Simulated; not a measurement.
Input and command of a calculation (plane waves; scalar-relativistic PAW potentials unless the input names others):

```yaml
crystal:
  lattice:
    - [7.9238140559, -0.0005617305, -0.0945566541]
    - [-3.9623935008, 6.8625093706, -0.0342542058]
    - [-2.6362552336, 0.0413291314, 3.6986754354]
  atoms:
    - { symbol: Bi, position: [0.4073689157, 0.3140436184, 0.2506916022] }
    - { symbol: Bi, position: [0.7407022491, 0.9807102851, 0.2506916022] }
    - { symbol: Bi, position: [0.0740355824, 0.6473769518, 0.2506916022] }
    - { symbol: Bi, position: [0.2592977509, 0.0192897149, 0.7493083978] }
    - { symbol: Bi, position: [0.5926310843, 0.6859563816, 0.7493083978] }
    - { symbol: Bi, position: [0.9259644176, 0.3526230482, 0.7493083978] }
basis:
  ecutwfc: 420
kpoints:
  mp_grid: { grid: [6, 6, 9] }
hamiltonian:
  xc: lda
scf:
  occupations: { method: gaussian, width: 0.1 }
  conv_thr: 400
  max_iter: 50
output:
  forces: true
  eigenvalues: true
  stress: true
```

```bash
dft run input.yaml --threads 8 --pin off --max-ram 20480MiB --backend cpu --events-out ev --progress --plain --runs-dir out
```

**Question.** Will this input run?

**Answer.** The program refuses it, because of a keyword of another program (scf.conv_thr: not typed → 400). Without that key it is accepted.

Abridged log:
```
Error: YAML parse error: error: line 21 column 3: unknown field `conv_thr`, expected one of max_iter, algorithm, n_extra_bands, self_checks, convergence, lower_state_search, omitted_lower_state_checks, lower_solution_reach, mixing, occupations, eigensolver, initial_density, exx
  --> <input>:21:3
   |
19 | scf:
20 |   occupations: { method: gaussian, width: 0.1 }
21 |   conv_thr: 400
   |   ^ unknown field `conv_thr`, expected one of max_iter, algorithm, n_extra_bands, self_checks, convergence, lower_state_search, omitted_lower_state_checks, lower_solution_reach, mixing, occupations, eigensolver, initial_density, exx
22 |   max_iter: 50
23 | output:
   |
```